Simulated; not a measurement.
Molecular dynamics on a 1×2×2 supercell (20 atoms) of BaTiO3 (Amm2), relaxed with r2SCAN. Forces come from r2SCAN: Langevin thermostat and barostat (NPT), 1700 K, steps of 1 fs. Computed, non-magnetic; the trajectory is short and the cell small, so nothing here is a converged average.

```yaml
crystal:
  lattice:
    - [3.963414398, 0.0, 0.0]
    - [0.0, 5.7154925229, 5.7484216848]
    - [0.0, -5.7154925229, 5.7484216848]
  atoms:
    - { symbol: Ba, position: [0.0, 0.0042061503, 0.0042061503] }
    - { symbol: Ti, position: [0.5, 0.2619803632, 0.2619803632] }
    - { symbol: O, position: [0.0, 0.2451942104, 0.2451942104] }
    - { symbol: O, position: [0.5, 0.2469863199, 0.4900729562] }
    - { symbol: O, position: [0.5, 0.4900729562, 0.2469863199] }
    - { symbol: Ba, position: [0.0, 0.0042061503, 0.5042061503] }
    - { symbol: Ti, position: [0.5, 0.2619803632, 0.7619803632] }
    - { symbol: O, position: [0.0, 0.2451942104, 0.7451942104] }
    - { symbol: O, position: [0.5, 0.2469863199, 0.9900729562] }
    - { symbol: O, position: [0.5, 0.4900729562, 0.7469863199] }
    - { symbol: Ba, position: [0.0, 0.5042061503, 0.0042061503] }
    - { symbol: Ti, position: [0.5, 0.7619803632, 0.2619803632] }
    - { symbol: O, position: [0.0, 0.7451942104, 0.2451942104] }
    - { symbol: O, position: [0.5, 0.7469863199, 0.4900729562] }
    - { symbol: O, position: [0.5, 0.9900729562, 0.2469863199] }
    - { symbol: Ba, position: [0.0, 0.5042061503, 0.5042061503] }
    - { symbol: Ti, position: [0.5, 0.7619803632, 0.7619803632] }
    - { symbol: O, position: [0.0, 0.7451942104, 0.7451942104] }
    - { symbol: O, position: [0.5, 0.7469863199, 0.9900729562] }
    - { symbol: O, position: [0.5, 0.9900729562, 0.7469863199] }
kpoints:
  mp_grid: { grid: [4, 2, 2] }
hamiltonian:
  xc: r2scan
scf:
  occupations: { method: fermi_dirac, width: 0.146 }
md:
  ensemble: npt_langevin
  temperature: 1700
  timestep: 1.0
  n_steps: 30
  initial_velocities: maxwell_boltzmann
  seed: 8981
```

Command: `dft run input.yaml --threads 4 --pin off --max-ram 5529MiB --backend cpu --events-out ev --progress --plain --runs-dir out`. It ended after 7.6 min on 4 threads of Arm Neoverse V1 (shared host); peak host memory 1.7 GiB.

```csv
step,t (fs),T (K),free energy F from step 0 (meV/atom),kinetic energy (meV/atom),pressure (GPa),volume (Å³/atom),largest force (eV/Å)
0,0,1615,0.0,208.8,1.72,13.02,0.05
1,1,1553,1.2,200.7,1.59,13.02,0.55
2,2,1604,4.5,207.4,1.63,13.02,1.11
3,3,1555,9.7,201.0,1.61,13.02,1.69
4,4,1479,16.3,191.1,1.61,13.03,2.21
5,5,1359,23.8,175.7,1.58,13.03,2.70
6,6,1396,32.4,180.5,1.70,13.04,3.20
7,7,1345,41.8,173.9,1.76,13.05,3.66
8,8,1321,51.4,170.7,1.86,13.05,4.04
9,9,1123,60.3,145.2,1.73,13.06,4.30
10,10,1027,68.6,132.7,1.65,13.07,4.49
11,11,906,75.9,117.1,1.51,13.08,4.60
12,12,906,82.2,117.1,1.46,13.10,4.56
13,13,827,87.7,106.9,1.32,13.11,4.46
14,14,821,92.4,106.1,1.24,13.12,4.31
15,15,847,96.1,109.4,1.18,13.14,4.08
16,16,841,98.7,108.7,1.01,13.16,3.77
17,17,891,100.3,115.1,0.86,13.18,3.43
18,18,867,101.5,112.1,0.66,13.20,3.36
19,19,933,102.9,120.6,0.56,13.22,3.34
20,20,881,104.3,113.8,0.35,13.24,3.31
21,21,810,105.7,104.7,0.14,13.27,3.28
22,22,704,107.1,91.0,-0.11,13.30,3.23
23,23,641,108.7,82.8,-0.32,13.33,3.18
24,24,634,110.3,82.0,-0.45,13.36,3.12
25,25,656,111.1,84.8,-0.51,13.39,3.05
26,26,739,111.4,95.5,-0.49,13.42,2.96
27,27,718,111.4,92.8,-0.58,13.45,2.86
28,28,703,111.2,90.8,-0.72,13.47,2.75
```

The temperature starts at 1615 K, is lowest at step 24 (634 K, 24 fs) and ends at 703 K. The thermostat hasn't had time to restore it. The atoms start on their lattice sites with kinetic energy alone, so much of it first passes into potential energy. The job's limit cut the run after 28 of 30 steps.

Positions (Å) and forces (eV/Å) at step 28:
```
cell (Å): 4.009 0.000 0.000; 0.000 5.781 5.814; 0.000 -5.781 5.814
Ba  -0.038   0.050  -0.025    -0.427  -0.892   1.240
Ti   2.126   0.031   3.112    -0.210  -0.736  -0.652
O   -0.036   0.155   2.803    -0.196  -0.347   0.697
O    1.975  -1.333   4.253     0.122  -0.225  -0.635
O    2.040   1.342   4.554    -0.142  -0.175  -1.866
Ba   0.048  -2.966   2.801    -0.483   1.067   0.806
Ti   1.826  -2.906   5.882     0.383   0.688   0.683
O   -0.030  -2.801   5.620     0.149  -0.595  -0.002
O    1.893  -4.191   7.207     0.386  -0.214   0.367
O    1.929  -1.429   6.986     0.214  -0.298   1.403
Ba  -0.030   2.827   3.002    -0.045   0.752  -0.192
Ti   2.017   2.718   5.963     0.639   2.676   0.001
O   -0.070   2.791   5.803     0.920  -0.442   0.352
O    1.893   1.322   7.282     0.591   0.394   0.853
O    2.112   4.148   7.261    -0.746  -0.068  -0.075
Ba   0.157   0.057   5.850    -1.481  -1.448   0.069
Ti   1.760   0.022   8.909     1.735  -0.933   0.767
O   -0.029   0.070   8.959     0.210  -0.593  -1.390
O    2.201  -1.516  10.223    -1.773   0.395  -1.379
O    1.929   1.225  10.288     0.155   0.993  -1.049
```
